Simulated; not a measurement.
CrN, 4 atoms in the cell. Symmetry: P4/nmm, No. 129, tetragonal system. The conventional cell has a = 2.932 Å, b = 2.932 Å, c = 4.135 Å, α = 90.00°, β = 90.00°, γ = 90.00°. Cr (site symmetry 4mm) is surrounded by 6 N at 2.05 to 2.09 Å. Around N (site symmetry 4mm) lie 6 Cr at 2.05 to 2.09 Å. The cell is a database's computed one.

```yaml
Program: an electronic-structure code
Task: single point
Functional: PBEsol
Potentials_or_basis: built-in PAW
Cutoff: "420 eV (not typed: the program's choice for these potentials)"
k_mesh: 9 × 9 × 7
Occupations: fermi-dirac, width 0.05 eV
Spin: no spin polarisation
```

Potentials or basis: built-in PAW.

Run with:

```bash
$ dft run input.yaml --threads 2 --pin off --max-ram 5632MiB --backend cpu --events-out ev --progress --plain --runs-dir out
```

Hardware: 2 threads of Arm Neoverse V1, with other jobs on the host.

Q: How long does it take, and how much memory?

A: Run time: 2.2 s on 2 threads of Arm Neoverse V1 (shared host), peak memory 0.34 GiB. Counts: scf iterations 7, plane waves 673, k points 60, bands 23.
